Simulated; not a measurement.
# Band table of LaC$_{2}$

```xyz
3
Lattice="-1.9268 1.9268 3.2189 1.9268 -1.9268 3.2189 1.9268 1.9268 -3.2189" Properties=species:S:1:pos:R:3 pbc="T T T"
La    0.0000    0.0000    0.0000
C     0.0000    0.0000    2.5944
C     0.0000    0.0000    3.8434
```

Atoms are numbered in the order listed.

The cell comes from COD entry 4124622, which wasn't checked; take it as a given geometry. The listed cell was then made from it by scaling, straining or moving an atom.

Spin–orbit coupling is left out, though it moves levels of the heavy atoms by tenths of an eV or more.

All numbers below come from an electronic-structure code, DFT, PBEsol, all-electron LAPW, scalar-relativistic.

Settings: a Γ-centred 15×15×15 k mesh, Fermi–Dirac smearing of 0.05 eV, basis error target 0.5 meV/atom, no spin polarisation.

Path points, in fractions of the reciprocal vectors: Γ (0.000, 0.000, 0.000), X (0.000, 0.000, 0.500), P (0.250, 0.250, 0.250), N (0.000, 0.500, 0.000), M (0.500, 0.500, -0.500), S (0.340, 0.660, -0.340), S0 (-0.340, 0.340, 0.340). Levels in eV from the Fermi level; bands 21 to 33, counted from the lowest band of the run. The gap is zero.

```
# k(1/Å) point b21 b22 b23 b24 b25 b26 b27 b28 b29 b30 b31 b32 b33
0.000 Γ -15.71 -15.71 -15.58 -15.03 -4.94 -4.77 -3.35 -3.35 -0.08 -0.08 0.52 2.08 2.82
0.231 - -16.23 -15.77 -15.61 -14.45 -4.93 -4.86 -3.87 -3.39 -0.45 0.37 0.92 2.29 2.77
0.461 - -16.73 -15.92 -15.68 -13.94 -5.07 -4.98 -4.21 -3.41 -1.17 1.37 1.77 2.57 2.61
0.692 - -16.91 -16.10 -15.76 -14.07 -4.99 -4.84 -3.97 -3.33 -1.82 2.13 2.31 2.51 2.65
0.922 - -16.78 -16.24 -15.83 -14.67 -4.89 -4.02 -3.67 -3.20 -2.24 2.44 2.46 2.49 2.50
1.153 X -16.61 -16.29 -15.86 -15.05 -4.84 -3.54 -3.53 -3.14 -2.39 2.37 2.48 2.54 2.71
1.250 - -16.60 -16.30 -15.89 -15.01 -5.02 -3.54 -3.33 -3.21 -2.24 2.18 2.48 2.54 2.71
1.348 - -16.58 -16.32 -15.95 -14.92 -5.37 -3.55 -3.34 -2.92 -1.89 1.69 2.48 2.53 2.73
1.446 - -16.55 -16.36 -16.02 -14.82 -5.69 -3.56 -3.45 -2.52 -1.42 1.07 2.49 2.53 2.76
1.543 - -16.50 -16.40 -16.07 -14.74 -5.91 -3.57 -3.53 -2.25 -0.87 0.40 2.50 2.52 2.80
1.641 P -16.45 -16.45 -16.09 -14.72 -5.98 -3.56 -3.56 -2.15 -0.26 -0.26 2.51 2.51 2.82
1.804 - -16.69 -16.38 -15.95 -14.57 -6.05 -3.70 -3.68 -2.15 -0.16 -0.13 2.48 2.50 2.82
1.967 - -17.02 -16.20 -15.84 -14.20 -6.21 -4.09 -3.99 -2.15 0.14 0.27 2.43 2.51 2.80
2.130 - -17.30 -15.95 -15.80 -13.76 -6.41 -4.59 -4.38 -2.14 0.57 0.86 2.35 2.57 2.78
2.293 - -17.48 -15.80 -15.74 -13.42 -6.57 -5.00 -4.71 -2.14 0.99 1.44 2.30 2.68 2.78
2.456 N -17.54 -15.80 -15.66 -13.28 -6.64 -5.15 -4.84 -2.14 1.18 1.68 2.27 2.75 2.78
2.646 - -17.43 -15.78 -15.66 -13.38 -6.54 -5.03 -4.73 -2.35 0.92 1.50 2.15 2.75 2.76
2.836 - -17.13 -15.73 -15.68 -13.67 -6.26 -4.68 -4.41 -2.86 0.46 1.01 1.73 2.68 2.76
3.026 - -16.66 -15.69 -15.67 -14.11 -5.86 -4.24 -3.96 -3.45 0.11 0.46 1.14 2.50 2.80
3.216 - -16.10 -15.71 -15.61 -14.64 -5.39 -4.31 -3.54 -3.52 -0.05 0.07 0.68 2.23 2.83
3.406 Γ -15.71 -15.71 -15.58 -15.03 -4.94 -4.77 -3.35 -3.35 -0.08 -0.08 0.52 2.08 2.82
3.601 - -15.81 -15.73 -15.73 -14.85 -5.78 -3.69 -3.40 -3.40 0.22 0.22 0.32 2.20 2.78
3.797 - -16.13 -15.79 -15.79 -14.70 -6.19 -3.47 -3.47 -2.69 -0.09 0.99 0.99 2.41 2.69
3.992 - -16.36 -15.85 -15.85 -14.74 -6.03 -3.50 -3.50 -2.25 -0.48 1.90 1.90 2.56 2.62
4.187 - -16.47 -15.90 -15.90 -14.89 -5.47 -3.49 -3.49 -2.45 -0.75 2.47 2.47 2.58 2.61
4.382 M -16.50 -15.92 -15.92 -14.97 -5.10 -3.48 -3.48 -2.73 -0.84 2.56 2.60 2.62 2.62
4.487 - -16.49 -16.06 -15.91 -14.83 -5.11 -3.58 -3.54 -2.73 -0.73 2.54 2.57 2.62 2.63
4.591 - -16.45 -16.34 -15.89 -14.54 -5.15 -3.85 -3.71 -2.75 -0.41 2.45 2.49 2.62 2.64
4.696 - -16.65 -16.40 -15.85 -14.23 -5.20 -4.18 -3.95 -2.81 0.06 2.29 2.36 2.62 2.65
4.801 - -16.93 -16.32 -15.81 -13.93 -5.26 -4.53 -4.21 -2.92 0.64 2.06 2.21 2.63 2.67
4.905 S -17.16 -16.23 -15.76 -13.69 -5.31 -4.85 -4.45 -3.06 1.26 1.75 2.03 2.65 2.69
5.133 - -17.38 -16.04 -15.70 -13.46 -5.90 -5.03 -4.68 -2.76 1.38 1.81 1.90 2.70 2.73
5.360 - -17.52 -15.83 -15.66 -13.31 -6.54 -5.14 -4.82 -2.23 1.20 1.70 2.24 2.75 2.77
5.588 - -17.52 -15.83 -15.66 -13.31 -6.54 -5.14 -4.82 -2.23 1.20 1.70 2.24 2.75 2.77
5.815 - -17.38 -16.04 -15.70 -13.46 -5.90 -5.03 -4.68 -2.76 1.38 1.81 1.90 2.70 2.73
6.043 S0 -17.16 -16.23 -15.76 -13.69 -5.31 -4.85 -4.45 -3.06 1.26 1.75 2.03 2.65 2.69
6.264 - -17.42 -16.02 -15.67 -13.37 -5.37 -5.30 -4.76 -3.44 0.99 1.53 2.17 2.71 2.74
6.486 - -17.34 -15.83 -15.64 -13.42 -5.31 -5.29 -4.69 -3.81 0.32 0.95 2.26 2.76 2.76
6.707 - -16.92 -15.69 -15.66 -13.83 -5.09 -5.03 -4.25 -3.97 -0.07 0.41 1.73 2.59 2.78
6.929 - -16.27 -15.70 -15.61 -14.48 -4.92 -4.86 -3.65 -3.64 -0.14 0.05 0.89 2.28 2.84
7.150 Γ -15.71 -15.71 -15.58 -15.03 -4.94 -4.77 -3.35 -3.35 -0.08 -0.08 0.52 2.08 2.82
```

Run time: the run behind this (3 atoms in its input) took 3.4 min of wall time on one thread of Intel Xeon 6975P-C (Granite Rapids), with a peak memory of 2.9 GiB. Command: `dft run input.yaml --threads 1 --pin off --max-ram 4096MiB --backend cpu --events-out ev --progress --plain --runs-dir out`. The host was shared, and the program was a development build.
